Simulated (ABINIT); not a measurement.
Crystal: TiAs.

```
As Ti
1.0
     3.68019    0.00000    0.00000
    -1.84009    3.18714    0.00000
     0.00000    0.00000    6.02367
As Ti
2 2
Cartesian
  0.0000 2.1248 1.5059
  1.8401 1.0624 4.5178
  0.0000 0.0000 0.0000
  0.0000 0.0000 3.0118
```

The cell is a database's computed one.

Base run:

```yaml
Program: ABINIT 10.8.3 (patched build)
Functional: BLYP
Potentials_or_basis: JTH PAW PBE v2.0
Cutoff: 490 eV
k_mesh: 8 × 8 × 5
Occupations: fermi-dirac, width 0.05 eV
Spin: no spin polarisation
```

Its results: band gap on the k mesh none (metal or under the smearing width); pressure 6.8 GPa.

The run is repeated on the same cell with these changes: functional from BLYP to PBEsol. What comes out?

Band gap on the k mesh none (metal or under the smearing width); pressure -3.3 GPa.

PBEsol binds more tightly than BLYP, so the same cell stands under less pressure.

Caveats: the PAW data sets were made with another functional, which shifts forces and pressure a little.

Wall time of the runs with 4 atoms in the input: BLYP band structure, 3.3 min; PBEsol band structure, 3.5 min. They ran on one thread of Arm Neoverse V2. Launch command: `abinit run.abi > log 2>&1`. Each time covers all that its run computed. The hosts were shared with other jobs, which can slow a run.
